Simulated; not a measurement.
**CaGe2: a trial structure relaxed**

Where does CaGe2 go from the start given, structure listed in a database for this formula (P6_3mc, No. 186)?

Method: DFT PBE, scalar-relativistic, plane waves, PAW.

**1. The starting structure**

It takes space group P6_3mc (No. 186, hexagonal). The conventional cell has a = 4.005 Å, b = 4.005 Å, c = 10.163 Å, α = 90.00°, β = 90.00°, γ = 120.00°. Ca (site symmetry 3m) is surrounded by 7 Ge at 3.00 to 3.17 Å. Ge (site symmetry 3m) has 3 Ge at 2.54 Å as nearest neighbours.

Structure file:

```cif
data_structure
_symmetry_space_group_name_H-M 'P6_3mc'
_symmetry_Int_Tables_number 186
_cell_length_a 4.0046
_cell_length_b 4.0046
_cell_length_c 10.1629
_cell_angle_alpha 90.000
_cell_angle_beta 90.000
_cell_angle_gamma 120.000
_cell_volume 141.15
loop_
_atom_site_label
_atom_site_type_symbol
_atom_site_symmetry_multiplicity
_atom_site_Wyckoff_symbol
_atom_site_fract_x
_atom_site_fract_y
_atom_site_fract_z
_atom_site_occupancy
Ca1 Ca 2 b 0.33333 0.66667 0.29226 1
Ge1 Ge 2 b 0.33333 0.66667 0.60454 1
Ge2 Ge 2 a 0.00000 0.00000 0.00021 1
```

**2. Probe: one point at the start**

Input file input.yaml:

```yaml
crystal:
  lattice:
    - [4.0046374071, 0.0, 0.0]
    - [-2.0023187036, 3.4681177275, 0.0]
    - [0.0, 0.0, 10.16285813]
  atoms:
    - { symbol: Ca, position: [0.33333333, 0.66666667, 0.29225609] }
    - { symbol: Ca, position: [0.66666667, 0.33333333, 0.79225609] }
    - { symbol: Ge, position: [0.33333333, 0.66666667, 0.60454111] }
    - { symbol: Ge, position: [0.66666667, 0.33333333, 0.10454111] }
    - { symbol: Ge, position: [0.0, 0.0, 0.0002118] }
    - { symbol: Ge, position: [0.0, 0.0, 0.5002118] }
basis:
  ecutwfc: 420
kpoints:
  mp_grid: { grid: [6, 6, 2] }
hamiltonian:
  xc: pbe
scf:
  occupations: { method: gaussian, width: 0.1 }
  lower_state_search: "off"
output:
  forces: true
  stress: true
  eigenvalues: true
```

Command:

```console
dft run input.yaml --threads 1 --pin off --max-ram 2560MiB --backend cpu --events-out ev --progress --plain --runs-dir out
```

The log of the run, cut to the lines that bear on the results:

```text
[...]
SCF converged after 7 iterations
Free energy (F): -20816.532113 eV
[...]
E sigma→0 (E₀):  -20816.530403 eV
Entropy (-TS):   -0.003421 eV (-0.570 meV/atom)
Fermi energy:    9.148075 eV
[...]
--- Forces (eV/Å), atoms counted from 1 ---
  atom   1  Ca    -0.00000000     0.00000000    -0.01410631
  atom   2  Ca     0.00000000    -0.00000000    -0.01410631
  atom   3  Ge    -0.00000000     0.00000000     0.19831926
  atom   4  Ge     0.00000000    -0.00000000     0.19831926
  atom   5  Ge    -0.00000000     0.00000000    -0.18428876
  atom   6  Ge     0.00000000    -0.00000000    -0.18428876
[...]
--- Stress (GPa, compression-positive) ---
        1.502627      -0.000000       0.000000
       -0.000000       1.502627       0.000000
       -0.000000      -0.000000       0.881597
  P = ⅓ Tr σ = 1.2956 GPa (12.956 kbar)
--- Band table (eV; the first three rows and the last of 14) ---
[...]
```

Wall time 8.1 s (1 thread of AMD EPYC 7R43 (Zen 3), shared host); peak memory 0.42 GiB.

From the probe: pressure 1.3 GPa, largest force 0.20 eV/Å, gap on this mesh none (metal). By this gap the next run takes a mesh of 12×12×4.

**3. Full relaxation**

input.yaml, as its differences from that of step 2:

```diff
@@ -15,3 +15,3 @@
 kpoints:
-  mp_grid: { grid: [6, 6, 2] }
+  mp_grid: { grid: [12, 12, 4] }
 hamiltonian:
@@ -20,3 +20,2 @@
   occupations: { method: gaussian, width: 0.1 }
-  lower_state_search: "off"
 output:
@@ -25 +24,6 @@
   eigenvalues: true
+relax:
+  adjacent_minimum: "off"
+  f_tol: 0.01
+  max_steps: 80
+  cell: { stress_tol: 0.05 }
```

Command:

```console
dft run input.yaml --threads 1 --pin off --max-ram 2560MiB --backend cpu --events-out ev --progress --plain --runs-dir out
```

The log of the run:

```text
Warning: RAYON_NUM_THREADS=1 ignored (pool sized by the plan → 1); use --threads N
Engine: dft, x86_64-unknown-linux-gnu
Pseudopotentials: kind: paw
Pseudopotential: Ca, paw, valence charge 10, recommended cutoff 420 eV (normal), Ca.paw
Pseudopotential: Ge, paw, valence charge 14, recommended cutoff 420 eV (normal), Ge.paw
Functional definition: PBE
  parameter kappa = 0.804
  parameter beta = 0.06672455060314922
  exchange = pbe_x(kappa = kappa, mu = beta*pi^2/3)
  correlation = pbe_c(beta = beta)
Crystal: 6 atoms, lattice volume = 141.147 Å³
Basis set: ecut = 420 eV, 2781 PW (Γ), exchange–correlation on 54×54×144 points (8 copies of the dense FFT grid, shifted against one another)
Bands: 46, of which v1, the nominal top of the filled ones, is band 38 counted from 1 (37 counted from 0)
Symmetry: 12 space group operations
Space group: P63mc (ITA 186), of the structure as read, at distance tolerance 5.2e-5 Å
k-points: 57 of 576 (time reversal used)
Non-local potential: Ca, projectors of the file, l = 0: 3, l = 1: 2, l = 2: 2
Non-local potential: Ge, projectors of the file, l = 0: 2, l = 1: 2, l = 2: 3, l = 3: 1
PAW form: soft (Blöchl's): semilocal exchange-correlation on the pseudo side does not see the compensation charge
PAW one-centre angular grid: Ca, 110 points (default); XC on 64 Gauss nodes
PAW one-centre angular grid: Ge, 590 points (default); XC on 64 Gauss nodes
Initial density: superposition of atomic densities (neutral atoms: chi_scale 0, normalization atom), corrected by the library's trained network
Initial wavefunctions: pseudopotential atomic-orbital guess
Functional: x = pbe(κ = 0.804, μ = 0.2195149727645171), c = pbe(β = 0.06672455060314922)
SCF iter   1: F=—  HF=-20816.559863 eV  |F-HF|=—  |Δ(HF+E_count)|=         —  Δρ=2.51e-3  dr2=9.78e-3  ethr=1.77e-3  ⟨swp⟩=8.8  Hψ=11143  notcnv=0
preconditioner: auto → Kerker (q_TF=auto, 2.461 Å⁻¹)  [metal: Δε(μ)=0.011 eV  Ē_g=20.873 eV  σ=0.100 eV  W_gap=0.06  n_scr=36 (ndim 8)  ℏωp=26.5 eV  f_vac=0.001  D(μ)=0.84/eV (n_scr^D=2)]
SCF iter   2: F=—  HF=-20816.559859 eV  |F-HF|=—  |Δ(HF+E_count)|=   4.06e-6  Δρ=1.66e-3  dr2=5.51e-3  ethr=1.29e-5  ⟨swp⟩=2.0  Hψ=3596  notcnv=0
SCF iter   3: F=—  HF=-20816.559156 eV  |F-HF|=—  |Δ(HF+E_count)|=   7.03e-4  Δρ=2.18e-4  dr2=1.04e-4  ethr=7.24e-6  ⟨swp⟩=2.0  Hψ=3057  notcnv=0
SCF iter   4: F=—  HF=-20816.559152 eV  |F-HF|=—  |Δ(HF+E_count)|=   4.41e-6  Δρ=1.08e-4  dr2=3.06e-5  ethr=1.36e-7  ⟨swp⟩=2.0  Hψ=4537  notcnv=0
SCF iter   5: F=—  HF=-20816.559031 eV  |F-HF|=—  |Δ(HF+E_count)|=   1.21e-4  Δρ=5.91e-5  dr2=8.67e-6  ethr=4.03e-8  ⟨swp⟩=2.0  Hψ=4536  notcnv=0
SCF iter   6: F=—  HF=-20816.559028 eV  |F-HF|=—  |Δ(HF+E_count)|=   2.66e-6  Δρ=2.52e-5  dr2=2.51e-6  ethr=1.14e-8  ⟨swp⟩=2.0  Hψ=4526  notcnv=0
SCF iter   7: F=—  HF=-20816.559028 eV  |F-HF|=—  |Δ(HF+E_count)|=   1.31e-7  Δρ=8.44e-6  dr2=2.14e-7  ethr=3.30e-9  ⟨swp⟩=2.0  Hψ=2925  notcnv=0
SCF iter   8: F=-20816.559028 eV  HF=-20816.559028 eV  |F-HF|=2.02e-9  |Δ(HF+E_count)|=   5.80e-8  Δρ=2.58e-6  dr2=1.60e-8  ethr=1.32e-10  ⟨swp⟩=8.5  Hψ=10193  notcnv=0
SCF 1 converged in 8 iterations: F = -20816.559028 eV  dr2 = 1.60e-8
relax step   1: F+E_penalty+E_count = -20816.55902788 eV  Δ(F+E_penalty+E_count) = +0.000e0 eV  max|allowed force component| = 1.639e-1 eV/Å  Δτ_max = 0.0000 Å  P = +1.332 GPa  Ω = 141.147 Å³  (8 SCF iters, dr2 threshold 1.00e-7 eV, accepted)
Crystal: 6 atoms, lattice volume = 144.429 Å³
Basis set: ecut = 420 eV, 2843 PW (Γ), exchange–correlation on 54×54×144 points (8 copies of the dense FFT grid, shifted against one another)
Initial density: handed on by an earlier stage of this run
Initial wavefunctions: those handed on with the density
iter 1 solved again at ethr=6.85e-6 eV; its pass at ethr=3.10e-3 eV (dr2=5.21e-3 eV) is discarded
SCF iter   1: F=—  HF=-20816.577384 eV  |F-HF|=—  |Δ(HF+E_count)|=         —  Δρ=1.19e-3  dr2=5.37e-3  ethr=6.85e-6  ⟨swp⟩=1.7  Hψ=12807  notcnv=0
preconditioner: auto → Kerker (q_TF=auto, 2.451 Å⁻¹)  [metal: Δε(μ)=0.074 eV  Ē_g=20.866 eV  σ=0.100 eV  W_gap=0.40  n_scr=36 (ndim 8)  ℏωp=26.2 eV  f_vac=0.003  D(μ)=0.78/eV (n_scr^D=2)]
SCF iter   2: F=—  HF=-20816.576613 eV  |F-HF|=—  |Δ(HF+E_count)|=   7.71e-4  Δρ=7.86e-4  dr2=2.55e-3  ethr=6.85e-6  ⟨swp⟩=1.6  Hψ=2701  notcnv=0
SCF iter   3: F=—  HF=-20816.576041 eV  |F-HF|=—  |Δ(HF+E_count)|=   5.72e-4  Δρ=2.62e-4  dr2=1.85e-4  ethr=3.36e-6  ⟨swp⟩=2.2  Hψ=3496  notcnv=0
SCF iter   4: F=—  HF=-20816.575872 eV  |F-HF|=—  |Δ(HF+E_count)|=   1.69e-4  Δρ=1.33e-4  dr2=4.54e-5  ethr=2.44e-7  ⟨swp⟩=2.0  Hψ=4680  notcnv=0
SCF iter   5: F=—  HF=-20816.575871 eV  |F-HF|=—  |Δ(HF+E_count)|=   1.07e-6  Δρ=4.56e-5  dr2=6.32e-6  ethr=5.98e-8  ⟨swp⟩=3.0  Hψ=4912  notcnv=0
SCF iter   6: F=-20816.575873 eV  HF=-20816.575873 eV  |F-HF|=1.63e-7  |Δ(HF+E_count)|=   1.80e-6  Δρ=1.18e-5  dr2=3.12e-7  ethr=7.89e-10  ⟨swp⟩=4.7  Hψ=10369  notcnv=0
SCF 2 converged in 6 iterations: F = -20816.575873 eV  dr2 = 3.12e-7
relax step   2: F+E_penalty+E_count = -20816.57587327 eV  Δ(F+E_penalty+E_count) = -1.685e-2 eV  max|allowed force component| = 3.779e-2 eV/Å  Δτ_max = 0.0078 Å  P = -0.009 GPa  Ω = 144.429 Å³  energy of the carried Pulay correction = -3.891e-4 eV  (6 SCF iters, dr2 threshold 6.00e-7 eV, accepted)
Crystal: 6 atoms, lattice volume = 144.289 Å³
iter 1 solved again at ethr=1.06e-7 eV; its pass at ethr=3.10e-3 eV (dr2=8.09e-5 eV) is discarded
SCF iter   1: F=—  HF=-20816.576309 eV  |F-HF|=—  |Δ(HF+E_count)|=         —  Δρ=2.76e-4  dr2=8.20e-5  ethr=1.06e-7  ⟨swp⟩=2.5  Hψ=12386  notcnv=0
preconditioner: auto → Kerker (q_TF=auto, 2.452 Å⁻¹)  [metal: Δε(μ)=0.098 eV  Ē_g=20.833 eV  σ=0.100 eV  W_gap=0.49  n_scr=36 (ndim 8)  ℏωp=26.2 eV  f_vac=0.002  D(μ)=0.72/eV (n_scr^D=2)]
SCF iter   2: F=—  HF=-20816.576177 eV  |F-HF|=—  |Δ(HF+E_count)|=   1.32e-4  Δρ=1.55e-4  dr2=2.80e-5  ethr=1.06e-7  ⟨swp⟩=2.0  Hψ=2752  notcnv=0
SCF iter   3: F=—  HF=-20816.576171 eV  |F-HF|=—  |Δ(HF+E_count)|=   6.29e-6  Δρ=3.37e-5  dr2=1.83e-6  ethr=3.68e-8  ⟨swp⟩=2.0  Hψ=4544  notcnv=0
SCF iter   4: F=—  HF=-20816.576170 eV  |F-HF|=—  |Δ(HF+E_count)|=   1.21e-6  Δρ=1.41e-5  dr2=3.08e-7  ethr=2.41e-9  ⟨swp⟩=2.0  Hψ=4677  notcnv=0
SCF iter   5: F=-20816.576170 eV  HF=-20816.576170 eV  |F-HF|=5.33e-9  |Δ(HF+E_count)|=   5.59e-8  Δρ=4.02e-6  dr2=3.68e-8  ethr=1.17e-10  ⟨swp⟩=5.3  Hψ=8870  notcnv=0
SCF 3 converged in 5 iterations: F = -20816.576170 eV  dr2 = 3.68e-8
relax step   3: F+E_penalty+E_count = -20816.57616972 eV  Δ(F+E_penalty+E_count) = -2.965e-4 eV  max|allowed force component| = 1.180e-2 eV/Å  Δτ_max = 0.0043 Å  P = +0.002 GPa  Ω = 144.289 Å³  energy of the carried Pulay correction = -3.727e-4 eV  (5 SCF iters, dr2 threshold 8.93e-8 eV, accepted)
Crystal: 6 atoms, lattice volume = 144.306 Å³
Basis set: ecut = 420 eV, 2831 PW (Γ), exchange–correlation on 54×54×144 points (8 copies of the dense FFT grid, shifted against one another)
iter 1 solved again at ethr=2.09e-8 eV; its pass at ethr=3.10e-3 eV (dr2=1.59e-5 eV) is discarded
SCF iter   1: F=—  HF=-20816.576354 eV  |F-HF|=—  |Δ(HF+E_count)|=         —  Δρ=8.49e-5  dr2=1.61e-5  ethr=2.09e-8  ⟨swp⟩=3.0  Hψ=12503  notcnv=0
preconditioner: auto → Resta (q_TF=auto, 2.452 Å⁻¹)  ε∞=2.6  [insulator: Δε(μ)=0.103 eV  Ē_g=20.838 eV  σ=0.100 eV  W_gap=0.51  n_scr=36 (ndim 8)  ℏωp=26.2 eV  f_vac=0.002  D(μ)=0.73/eV (n_scr^D=2)  ε∞_Penn≈2.6]
SCF iter   2: F=—  HF=-20816.576233 eV  |F-HF|=—  |Δ(HF+E_count)|=   1.22e-4  Δρ=4.24e-5  dr2=2.16e-6  ethr=2.09e-8  ⟨swp⟩=2.0  Hψ=3174  notcnv=0
SCF iter   3: F=—  HF=-20816.576233 eV  |F-HF|=—  |Δ(HF+E_count)|=   4.52e-7  Δρ=1.30e-5  dr2=1.88e-7  ethr=2.84e-9  ⟨swp⟩=3.0  Hψ=4706  notcnv=0
SCF iter   4: F=—  HF=-20816.576233 eV  |F-HF|=—  |Δ(HF+E_count)|=   1.91e-8  Δρ=3.42e-6  dr2=1.58e-8  ethr=2.47e-10  ⟨swp⟩=2.0  Hψ=4677  notcnv=0
SCF iter   5: F=-20816.576233 eV  HF=-20816.576233 eV  |F-HF|=1.01e-9  |Δ(HF+E_count)|=   1.74e-9  Δρ=1.16e-6  dr2=1.60e-9  ethr=1.51e-11  ⟨swp⟩=4.1  Hψ=7868  notcnv=0
SCF 4 converged in 5 iterations: F = -20816.576233 eV  dr2 = 1.60e-9
relax step   4: F+E_penalty+E_count = -20816.57623308 eV  Δ(F+E_penalty+E_count) = -6.336e-5 eV  max|allowed force component| = 1.333e-3 eV/Å  Δτ_max = 0.0009 Å  P = -0.004 GPa  Ω = 144.306 Å³  energy of the carried Pulay correction = -3.747e-4 eV  (5 SCF iters, dr2 threshold 1.15e-8 eV, accepted)
Basis set: ecut = 420 eV, 2831 PW (Γ), exchange–correlation on 60×60×144 points (8 copies of the dense FFT grid, shifted against one another)
Initial wavefunctions: pseudopotential atomic-orbital guess (no wavefunctions were taken with the density)
iter 1 solved again at ethr=2.86e-7 eV; its pass at ethr=3.10e-3 eV (dr2=2.17e-4 eV) is discarded
SCF iter   1: F=—  HF=-20816.567011 eV  |F-HF|=—  |Δ(HF+E_count)|=         —  Δρ=7.05e-4  dr2=2.03e-5  ethr=2.86e-7  ⟨swp⟩=3.0  Hψ=17099  notcnv=0
preconditioner: auto → Resta (q_TF=auto, 2.452 Å⁻¹)  ε∞=2.6  [insulator: Δε(μ)=0.103 eV  Ē_g=20.839 eV  σ=0.100 eV  W_gap=0.51  n_scr=36 (ndim 8)  ℏωp=26.2 eV  f_vac=0.002  D(μ)=0.73/eV (n_scr^D=2)  ε∞_Penn≈2.6]
SCF iter   2: F=—  HF=-20816.574252 eV  |F-HF|=—  |Δ(HF+E_count)|=   7.24e-3  Δρ=3.55e-4  dr2=4.16e-6  ethr=2.66e-8  ⟨swp⟩=2.0  Hψ=3203  notcnv=0
SCF iter   3: F=—  HF=-20816.576465 eV  |F-HF|=—  |Δ(HF+E_count)|=   2.21e-3  Δρ=8.63e-5  dr2=4.14e-7  ethr=5.47e-9  ⟨swp⟩=2.0  Hψ=3190  notcnv=0
SCF iter   4: F=—  HF=-20816.576600 eV  |F-HF|=—  |Δ(HF+E_count)|=   1.35e-4  Δρ=8.00e-6  dr2=5.84e-8  ethr=5.45e-10  ⟨swp⟩=2.0  Hψ=4679  notcnv=0
SCF iter   5: F=—  HF=-20816.576600 eV  |F-HF|=—  |Δ(HF+E_count)|=   5.28e-7  Δρ=2.02e-6  dr2=8.75e-9  ethr=7.68e-11  ⟨swp⟩=2.0  Hψ=4676  notcnv=0
SCF iter   6: F=—  HF=-20816.576600 eV  |F-HF|=—  |Δ(HF+E_count)|=   1.19e-8  Δρ=6.23e-7  dr2=1.08e-9  ethr=1.15e-11  ⟨swp⟩=2.0  Hψ=3100  notcnv=0
SCF iter   7: F=—  HF=-20816.576600 eV  |F-HF|=—  |Δ(HF+E_count)|=  6.84e-10  Δρ=1.84e-7  dr2=8.80e-11  ethr=1.43e-12  ⟨swp⟩=2.2  Hψ=3460  notcnv=0
SCF iter   8: F=-20816.576600 eV  HF=-20816.576600 eV  |F-HF|=7.28e-12  |Δ(HF+E_count)|=  2.91e-11  Δρ=7.44e-8  dr2=1.23e-11  ethr=1.00e-12  ⟨swp⟩=4.2  Hψ=7914  notcnv=0
SCF 5 converged in 8 iterations: F = -20816.576600 eV  dr2 = 1.23e-11
relax step   5: F+E_penalty+E_count = -20816.57660025 eV  Δ(F+E_penalty+E_count) = -3.672e-4 eV  max|allowed force component| = 1.326e-3 eV/Å  Δτ_max = 0.0000 Å  P = -0.003 GPa  Ω = 144.306 Å³  stress off target by 7.97e-3 GPa  SCF on the basis re-selected at this cell (its energy is not comparable with the rows above)  (8 SCF iters)
basis re-selected at this cell: Δ(F+E_penalty+E_count) = -3.672e-4 eV, ΔP = +0.001 GPa vs the last step (what re-selecting the basis moved, of the pressure what is left beyond the Pulay correction that the steps carried, after the strain that the cell walked since its last selection, with what the two solves' SCF thresholds leave and, on support functions, any second-order correction that the steps lacked; it is no measure of the basis error at this ecutwfc). The dense FFT grid was sized anew with the basis: this SCF ran on 30×30×72 points, the steps before it on 27×27×72, so part of this shift can come from that change (see relax.cell in the input reference). This SCF's stress stands 7.97e-3 GPa from its target on what of the cell is left free (relax.cell.stress_tol is 5.00e-2 GPa) and its largest allowed force component is 1.33e-3 eV/Å (relax.f_tol is 1.00e-2 eV/Å): within both
SCF converged after 8 iterations
Free energy (F): -20816.576600 eV
Harris-Foulkes:  -20816.576600 eV  (|F-HF|=7.28e-12)
Internal energy: -20816.572955 eV  (E = F + TS)
E sigma→0 (E₀):  -20816.574778 eV
Entropy (-TS):   -0.003645 eV (-0.608 meV/atom)
Fermi energy:    9.015920 eV
--- Per-component energies (eV) ---
  E_band       = -847.629827
  E_kinetic    = 1001.690806
  E_local      = -11486.983474  (includes V_loc(G=0)·N_el)
  E_nonlocal   = 1797.273198
  E_hartree    = 4908.559570
  E_xc         = -577.762650
  E_vxc        = -602.093996  (∫ρ·V_xc dr)
  E_paw        = -9792.613559  (= ΣΔE_a)
  E_vpaw       = -1374.636695  (= ΣTr[D̂ρ^β])
  E_aug_tail   = 0.001110  (compensation charges beyond the density's cutoff)
  E_ewald      = -6666.737956
  E_smearing   = -0.003645  (= −TS)
  E_closure    = 0.000000  (closes the sum)
  Σ components = -20816.576600   (vs F -20816.576600, Δ=0.00e0)
--- Forces (eV/Å), atoms counted from 1 ---
  atom   1  Ca    -0.00000000     0.00000000    -0.00132579
  atom   2  Ca     0.00000000    -0.00000000    -0.00132579
  atom   3  Ge     0.00000000     0.00000000     0.00013398
  atom   4  Ge     0.00000000    -0.00000000     0.00013398
  atom   5  Ge    -0.00000000     0.00000000     0.00119248
  atom   6  Ge     0.00000000    -0.00000000     0.00119248
  max |Σ_I F_I| component: 1.35e-6 eV/Å
--- Stress (GPa, compression-positive) ---
       -0.000741      -0.000000       0.000000
       -0.000000      -0.000741      -0.000000
       -0.000000       0.000000      -0.007972
  P = ⅓ Tr σ = -0.0032 GPa (-0.032 kbar)
--- Band table (eV; the first three rows and the last of 57) ---
  k-point 0: bands = ["-32.6920", "-32.6918", "-15.9044", "-15.9044", "-15.9040", "-15.9040", "-15.8517", "-15.8517", "-15.8508", "-15.8508", "-15.8031", "-15.8028", "-15.6868", "-15.6868", "-15.6861", "-15.6861", "-15.6774", "-15.6762", "-15.6512", "-15.6512", "-15.6511", "-15.6511", "-13.7736", "-13.7601", "-13.6729", "-13.6729", "-13.6721", "-13.6721", "-2.8568", "-2.5526", "2.2861", "3.7674", "6.5192", "7.7378", "7.7378", "8.1731", "8.1731", "8.8821", "9.3604", "9.9949", "9.9949", "10.2925", "10.4447", "10.9090", "10.9090", "11.9538"]
  k-point 1: bands = ["-32.6920", "-32.6919", "-15.9044", "-15.9044", "-15.9041", "-15.9041", "-15.8516", "-15.8516", "-15.8509", "-15.8509", "-15.8030", "-15.8028", "-15.6867", "-15.6867", "-15.6862", "-15.6862", "-15.6772", "-15.6764", "-15.6512", "-15.6512", "-15.6511", "-15.6511", "-13.7716", "-13.7620", "-13.6728", "-13.6728", "-13.6722", "-13.6722", "-2.8161", "-2.6016", "2.4552", "3.4654", "6.9321", "7.7858", "7.7858", "8.0862", "8.0862", "8.6522", "9.3474", "9.5336", "10.1872", "10.1872", "10.8939", "10.8939", "11.4212", "11.7133"]
  k-point 2: bands = ["-32.6919", "-32.6919", "-15.9042", "-15.9042", "-15.9042", "-15.9042", "-15.8513", "-15.8513", "-15.8513", "-15.8513", "-15.8029", "-15.8029", "-15.6865", "-15.6865", "-15.6865", "-15.6865", "-15.6768", "-15.6768", "-15.6512", "-15.6512", "-15.6512", "-15.6512", "-13.7668", "-13.7668", "-13.6725", "-13.6725", "-13.6725", "-13.6725", "-2.7130", "-2.7130", "2.9053", "2.9053", "7.8149", "7.8149", "7.9183", "7.9183", "7.9183", "7.9183", "9.3386", "9.3386", "10.6181", "10.6181", "10.6181", "10.6181", "11.5794", "11.5794"]
  k-point 56: bands = ["-32.6849", "-32.6849", "-15.9152", "-15.9152", "-15.8486", "-15.8486", "-15.8323", "-15.8323", "-15.8232", "-15.8232", "-15.8197", "-15.8197", "-15.7349", "-15.7349", "-15.6984", "-15.6984", "-15.6744", "-15.6744", "-15.6568", "-15.6568", "-15.6559", "-15.6559", "-13.7404", "-13.7404", "-13.7356", "-13.7356", "-13.7331", "-13.7331", "0.1505", "0.1505", "0.2218", "0.2218", "4.5015", "4.5015", "6.4361", "6.4361", "6.5310", "6.5310", "9.4764", "9.4764", "10.9286", "10.9286", "12.1473", "12.1473", "12.5121", "12.5121"]
--- Relaxed structure (4 steps of the walk, 4 accepted, 1 SCFs on fresh bases) ---
  F+E_penalty+E_count = -20816.57660025 eV   max|allowed force component| = 1.326e-3 eV/Å   (the final SCF, on the basis selected at the relaxed cell)
  cell:  # Å, volume = 144.3058 Å³
    - [4.04572879220126, 2.916358513448081e-11, -2.962620677477018e-34]
    - [-2.0228643961258865, 3.5037039108538437, 4.122666852301474e-35]
    - [-1.754306603746802e-33, -3.132690363833574e-34, 10.180277411526738]
  atoms:
    - { symbol: Ca, position: [0.33333333333333326, 0.6666666666666665, 0.2922335183150598] }
    - { symbol: Ca, position: [0.6666666666666666, 0.3333333333333332, 0.7922335183150596] }
    - { symbol: Ge, position: [0.33333333333333326, 0.6666666666666665, 0.6056381586915085] }
    - { symbol: Ge, position: [0.6666666666666666, 0.3333333333333332, 0.1056381586915085] }
    - { symbol: Ge, position: [-1.6003591927337582e-36, -3.214710494829242e-33, -0.0008626770065682553] }
    - { symbol: Ge, position: [1.3029001127137954e-34, 3.301094270121087e-33, 0.49913732299343166] }
```

Wall time 2.9 min (1 thread of AMD EPYC 7R43 (Zen 3), shared host); peak memory 0.61 GiB.

Relaxation path:

| step | energy from step 1 (eV/cell) | largest force component (eV/Å) | pressure (GPa) | volume (Å³) |
| --- | --- | --- | --- | --- |
| 1 | 0.0000 | 0.1639 | 1.33 | 141.15 |
| 2 | -0.0168 | 0.0378 | -0.01 | 144.43 |
| 3 | -0.0171 | 0.0118 | 0.00 | 144.29 |
| 4 | -0.0172 | 0.0013 | 0.00 | 144.31 |
| 5 | -0.0176 | 0.0013 | 0.00 | 144.31 |

Step 1 is the start. Step 5 repeats the geometry before it on a plane-wave basis chosen anew for that cell, so its energy need not be comparable with the rows above.

|  | before | after | change |
| --- | --- | --- | --- |
| a (Å) | 4.005 | 4.046 | +1.0 % |
| b (Å) | 4.005 | 4.046 | +1.0 % |
| c (Å) | 10.163 | 10.180 | +0.2 % |
| volume (Å³/atom) | 23.52 | 24.05 | +2.2 % |
| shortest distance (Å) | 2.544 | 2.575 | +1.2 % |
| space group (0.01 Å) | P6_3mc | P6_3mc | same |

The run keeps the 12 symmetry operations of the start, so it could not have lowered the symmetry.

**4. Results**

Formation energies count from the elements, computed with the same settings in runs not shown here.

| quantity | value |
| --- | --- |
| cell | a = 4.046 Å, b = 4.046 Å, c = 10.180 Å, α = 90.00°, β = 90.00°, γ = 120.00° |
| space group | P6_3mc (No. 186) |
| volume | 24.05 Å³/atom |
| gap on the mesh | none (metal) |
| formation energy from the elements | -0.488 eV/atom |

The space group stayed P6_3mc, and from the first guess the volume went from 23.52 to 24.05 Å³/atom. With -0.49 eV/atom it lies under the elements, which doesn't yet make it stable against other compounds of them.
